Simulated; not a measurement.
The system is YN.

```xyz
2
Lattice="0.0000 2.6480 2.6480 2.6480 0.0000 2.6480 2.6480 2.6480 0.0000" Properties=species:S:1:pos:R:3 pbc="T T T"
Y     0.0000    0.0000    0.0000
N     1.3240    1.3240    1.3240
```

The cell comes from a database or a generator and needn't be the stable form of this composition.

* Program: an electronic-structure code
* Task: relaxation of cell and atoms
* Functional: PBE
* Dispersion: D3(BJ)
* Potentials or basis: built-in PAW
* Cutoff: 420 eV (not typed: the program's choice for these potentials)
* k mesh: 9 × 9 × 9
* Occupations: fermi-dirac, width 0.05 eV
* Spin: no spin polarisation

At the start: volume 18.57 Å³/atom.

**Question.** Where does the relaxation end?

**Answer.** It ends after 7 steps and the volume is 18.00 Å³/atom (-3.0 %); space group F-43m (No. 216, to 0.05 Å).

Step by step:
| step | energy change (eV) | largest force (eV/Å) | volume (Å³) |
| --- | --- | --- | --- |
| 1 | 0.0000 | 0.0000 | 37.13 |
| 2 | -0.0112 | 0.0000 | 35.47 |
| 3 | -0.0136 | 0.0000 | 36.05 |
| 4 | -0.0136 | 0.0000 | 36.03 |
| 5 | -0.0122 | 0.0000 | 36.03 |
| 6 | -0.0123 | 0.0000 | 36.01 |
| 7 | -0.0122 | 0.0000 | 36.01 |

Final structure:
```
Y N
1.0
     0.00000    2.62095    2.62095
     2.62095    0.00000    2.62095
     2.62095    2.62095    0.00000
Y N
1 1
Direct
  0.00000 0.00000 0.00000
  0.25000 0.25000 0.25000
```

Caveat: the plane-wave basis is chosen anew once the cell has moved, so the energies of steps on either side of that aren't comparable.

The PBE+D3(BJ) cell relaxation behind this (2 atoms in its input) took 7.3 s of wall time on 2 threads of Arm Neoverse V2, with a peak memory of 0.31 GiB. Launch command: `dft run input.yaml --threads 2 --pin off --max-ram 5632MiB --backend cpu --events-out ev --progress --plain --runs-dir out`. The host was shared, so the time is rough. The program was a development build.
